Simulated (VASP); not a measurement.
# HgS (Metacinnabar) (F-43m) in VASP: vibrations by perturbation theory with LDA

Aim: the vibrations by perturbation theory of HgS (Metacinnabar) with LDA.

All numbers are computed with VASP 6.6.1; they aren't measurements. Logs are shortened: lines on timing, memory, paths and dates and some standing lists are left out, and cuts for length are marked.

## (1) The cell of the first run

The structure is cubic, space group F-43m (No. 216). Conventional cell: a = 5.822 Å, b = 5.822 Å, c = 5.822 Å, α = 90.00°, β = 90.00°, γ = 90.00°. Hg (site symmetry -43m) has 4 S at 2.52 Å within 3.3 Å. S (site symmetry -43m) has 4 Hg at 2.52 Å within 3.3 Å.

## (2) Vibrations by perturbation theory, LDA

Contents of INCAR:

```
SYSTEM = HgS
PREC = Accurate ; ENCUT = 500
EDIFF = 1E-8 ; ISMEAR = 1
SIGMA = 0.27211 ; LREAL = .False.
LASPH = .True. ; NELM = 120
ALGO = Normal ; ISIF = 2
LWAVE = .False. ; LCHARG = .False.
IBRION = 8 ; NSW = 1
GGA_COMPAT = .False.
```

Contents of KPOINTS:

```
Automatic mesh
0
Gamma
  12 12 12
  0 0 0
```

Contents of POSCAR:

```
HgS
1.0
   -2.9110199550      0.0000000000      2.9110199550
    0.0000000000      2.9110199550      2.9110199550
   -2.9110199550      2.9110199550      0.0000000000
Hg S
1 1
Direct
    0.0000000000      0.0000000000      0.0000000000
    0.2500000000      0.2500000000      0.2500000000
```

Potentials or basis: VASP PAW LDA potentials, release 64 (Hg, S).

Command:

```bash
$ cat potpaw_LDA.64/Hg/POTCAR potpaw_LDA.64/S/POTCAR > POTCAR
$ mpirun -np 1 vasp_std > vasp.out
```

OUTCAR:

```text
SYSTEM = HgS
   PREC = Accurate
   ENCUT = 500
   EDIFF = 1E-8
   ISMEAR = 1
   LREAL = .False.
   LASPH = .True.
   NELM = 120
   ISIF = 2
   IBRION = 8
   NSW = 1

 ion  position               nearest neighbor table
   1  0.000  0.000  0.000-   2 2.52   2 2.52   2 2.52   2 2.52
   2  0.250  0.250  0.250-   1 2.52   1 2.52   1 2.52   1 2.52

  LATTYP: Found a face centered cubic cell.
 ALAT       =     5.8220399100

  Lattice vectors:

 A1 = (  -2.9110199550,   0.0000000000,   2.9110199550)
 A2 = (   0.0000000000,   2.9110199550,   2.9110199550)
 A3 = (  -2.9110199550,   2.9110199550,   0.0000000000)

Analysis of symmetry for initial positions (statically):
=====================================================================
 Subroutine PRICEL returns:
 Original cell was already a primitive cell.

 Routine SETGRP: Setting up the symmetry group for a
 face centered cubic supercell.

 Subroutine GETGRP returns: Found 24 space group operations
 (whereof 24 operations were pure point group operations)
 out of a pool of 48 trial point group operations.

The static configuration has the point symmetry T_d .

Analysis of symmetry for dynamics (positions and initial velocities):
=====================================================================
 Subroutine PRICEL returns:
 Original cell was already a primitive cell.

 Routine SETGRP: Setting up the symmetry group for a
 face centered cubic supercell.

 Subroutine GETGRP returns: Found 24 space group operations
 (whereof 24 operations were pure point group operations)
 out of a pool of 48 trial point group operations.

The dynamic configuration has the point symmetry T_d .

 Subroutine INISYM returns: Found 24 space group operations
 (whereof 24 operations are pure point group operations),
 and found     1 'primitive' translations

----------------------------------------------------------------------------------------

                                     Primitive cell

  volume of cell :      49.3362

  direct lattice vectors                    reciprocal lattice vectors
    -2.911019955  0.000000000  2.911019955    -0.171761104 -0.171761104  0.171761104
     0.000000000  2.911019955  2.911019955     0.171761104  0.171761104  0.171761104
    -2.911019955  2.911019955  0.000000000    -0.171761104  0.171761104 -0.171761104

  length of vectors
     4.116803901  4.116803901  4.116803901     0.297498958  0.297498958  0.297498958

  position of ions in fractional coordinates (direct lattice)
     0.000000000  0.000000000  0.000000000
     0.250000000  0.250000000  0.250000000

  ion indices of the primitive-cell ions
   primitive index   ion index
                 1           1
                 2           2

----------------------------------------------------------------------------------------

 KPOINTS: Automatic mesh

Automatic generation of k-mesh.
 Grid dimensions read from file:
 generate k-points for:   12   12   12

 Generating k-lattice:

  Cartesian coordinates                     Fractional coordinates (reciprocal lattice)
    -0.014313425 -0.014313425  0.014313425     0.083333333  0.000000000  0.000000000
     0.014313425  0.014313425  0.014313425     0.000000000  0.083333333  0.000000000
    -0.014313425  0.014313425 -0.014313425     0.000000000  0.000000000  0.083333333

  Length of vectors
     0.024791580  0.024791580  0.024791580

  Shift w.r.t. Gamma in fractional coordinates (k-lattice)
     0.000000000  0.000000000  0.000000000

[... 83 lines left out ...]
  energy-cutoff  :      500.00
  volume of cell :       49.34
 maximum number of plane-waves:      1283
   NGX = 15   NGY = 15   NGZ = 15

--------------------------------------- Ionic step        1  -------------------------------------------

 number of electron      17.9999996 magnetization

 Free energy of the ion-electron system (eV)
  ---------------------------------------------------
  ext. energy  EPLUGINS =         0.00000000
  ---------------------------------------------------
  free energy    TOTEN  =        -5.97729793 eV

  energy without entropy =       -5.97909078  energy(sigma->0) =       -5.97789554

 E-fermi :   2.1773     XC(G=0):  -9.7835

 val. band max:        2.1187392772   @ k =   0.0000   0.0000   0.0000
 cond. band min:       2.5582086282   @ k =   0.0833   0.0000   0.0000
 fundamental gap:      0.4394693509
 Fermi energy:         2.1772669010

 k-point     1 :       0.0000    0.0000    0.0000
  band No.  band energies     occupation
      1     -11.2658      2.00000
      2      -5.1496      2.00000
      3      -5.1496      2.00000
      4      -5.1496      2.00000
      5      -4.2045      2.00000
      6      -4.2045      2.00000
      7       1.5161      2.00315
      8       2.1187      1.35488
      9       2.1187      1.35488
     10       2.1187      1.35487
     11       7.9728      0.00000
     12       7.9728      0.00000
     13       7.9728      0.00000
[... 354 lines left out ...]
  band No.  band energies     occupation
      1     -10.6291      2.00000
      2      -4.9157      2.00000
      3      -4.8455      2.00000
      4      -4.2604      2.00000
      5      -4.1567      2.00000
      6      -3.8601      2.00000
      7      -3.2106      2.00000
      8       0.0311      2.00000
      9       0.8614      2.00000
     10       4.5858     -0.00000
     11       7.7416      0.00000
     12       9.0210      0.00000
     13       9.2167      0.00000

 [... further k-points ...]

------------------------ aborting loop because EDIFF is reached ----------------------------------------

  FORCE on cell =-STRESS in cart. coord.  units (eV):
  Direction    XX          YY          ZZ          XY          YZ          ZX
  --------------------------------------------------------------------------------------
  -------------------------------------------------------------------------------------
  Total        0.0672627      0.0672627      0.0672627      0.0000000     -0.0000000      0.0000000
  in kB        2.1843368      2.1843368      2.1843368      0.0000000     -0.0000000      0.0000000
  external PRESSURE =       2.1843368 kB  Pullay stress =       0.0000000 kB

 VOLUME and BASIS-vectors are now :
 -----------------------------------------------------------------------------
  energy-cutoff  :      500.00
  volume of cell :       49.34
      direct lattice vectors                 reciprocal lattice vectors
    -2.911019955  0.000000000  2.911019955    -0.171761104 -0.171761104  0.171761104
     0.000000000  2.911019955  2.911019955     0.171761104  0.171761104  0.171761104
    -2.911019955  2.911019955  0.000000000    -0.171761104  0.171761104 -0.171761104

 POSITION                                       TOTAL-FORCE (eV/Angst)
 -----------------------------------------------------------------------------------
      0.00000      0.00000      0.00000         0.000000     -0.000000     -0.000000
     -1.45551      1.45551      1.45551        -0.000000      0.000000      0.000000
 -----------------------------------------------------------------------------------
    total drift:                               -0.000000      0.000000      0.000000

  FREE ENERGIE OF THE ION-ELECTRON SYSTEM (eV)
  ---------------------------------------------------
  free  energy   TOTEN  =        -5.9772979285 eV

  energy  without entropy=       -5.9790907752  energy(sigma->0) =       -5.97789554

[... ionic steps 2 to 3 ...]

--------------------------------------- Ionic step        4  -------------------------------------------

------------------------ aborting loop because EDIFF is reached ----------------------------------------

[... ionic steps 5 to 6 ...]

--------------------------------------- Ionic step        7  -------------------------------------------

 Free energy of the ion-electron system (eV)
  ---------------------------------------------------
  ---------------------------------------------------
  free energy    TOTEN  =        -0.10456871 eV

  energy without entropy =       -0.10456871

------------------------ aborting loop because EDIFF is reached ----------------------------------------

 INTERNAL STRAIN TENSOR  FOR ION    2  DIRECTION 1   (eV/Angst):
 -----------------------------------------------------------------------------
    -0.00770  0.00000  0.00000
     0.00000 -0.01452  5.61538
     0.00000  5.61538 -0.01452

 INTERNAL STRAIN TENSOR FOR ION    2 for displacements in x,y,z  (eV/Angst):
          X           Y           Z          XY          YZ          ZX
  --------------------------------------------------------------------------------
  x     0.00000     0.00000     0.00000     0.00000     5.61538     0.00000
  y     0.00000     0.00000     0.00000     0.00000     0.00000     5.61538
  z     0.00000     0.00000     0.00000     5.61538     0.00000     0.00000

 SECOND DERIVATIVES (NOT SYMMETRIZED)
 ------------------------------------
               1X          1Y          1Z          2X          2Y          2Z
  1X    -3.510905    0.000000    0.000000    3.510905    0.000000    0.000000
  1Y     0.000000   -3.510905    0.000000    0.000000    3.510905    0.000000
  1Z     0.000000    0.000000   -3.510905    0.000000    0.000000    3.510905
  2X     3.511437    0.000000    0.000000   -3.511437    0.000000    0.000000
  2Y     0.000000    3.511437    0.000000    0.000000   -3.511437    0.000000
  2Z     0.000000    0.000000    3.511437    0.000000    0.000000   -3.511437

 Eigenvectors and eigenvalues of the dynamical matrix
 ----------------------------------------------------

   1 f  =    5.571456 THz    35.006492 2PiTHz  185.843777 cm-1    23.041681 meV
             X         Y         Z           dx          dy          dz
      0.000000  0.000000  0.000000     0.000000    0.371225    0.000000
     -1.455510  1.455510  1.455510     0.000000   -0.928543    0.000000
[... 21 lines left out ...]
   6 f/i=    0.000146 THz     0.000914 2PiTHz    0.004855 cm-1     0.000602 meV
             X         Y         Z           dx          dy          dz
      0.000000  0.000000  0.000000     0.000000    0.000000    0.928543
     -1.455510  1.455510  1.455510     0.000000    0.000000    0.371225

--------------------------------------------------------------------------------------------------------

 ELASTIC MODULI CONTR FROM IONIC RELAXATION (kBar)
 Direction    XX          YY          ZZ          XY          YZ          ZX
 --------------------------------------------------------------------------------
 XX          -0.0000     -0.0000     -0.0000     -0.0000     -0.0000     -0.0000
 YY          -0.0000     -0.0000     -0.0000     -0.0000      0.0000      0.0000
 ZZ          -0.0000     -0.0000     -0.0000     -0.0000      0.0000     -0.0000
 XY          -0.0000     -0.0000     -0.0000   -299.6474     -0.0000     -0.0000
 YZ          -0.0000      0.0000      0.0000     -0.0000   -299.6474     -0.0000
 ZX          -0.0000      0.0000     -0.0000     -0.0000     -0.0000   -299.6474
 --------------------------------------------------------------------------------
```

Run time: 7.6 min. Hardware: 1 thread of Intel Xeon Platinum 8488C (Sapphire Rapids), shared host; peak memory 0.47 GiB.

What came out:

| Item | Value |
| --- | --- |
| Highest phonon frequency at Γ, LO-TO splitting left out | 186 cm⁻¹ |

Phonon frequencies in cm⁻¹ (negative: imaginary):
```
              q point        frequencies
(0.000, 0.000, 0.000)  0 0 0 186 186 186
```

Caveat: spin-orbit coupling is left out, which moves the levels of the heavy elements.
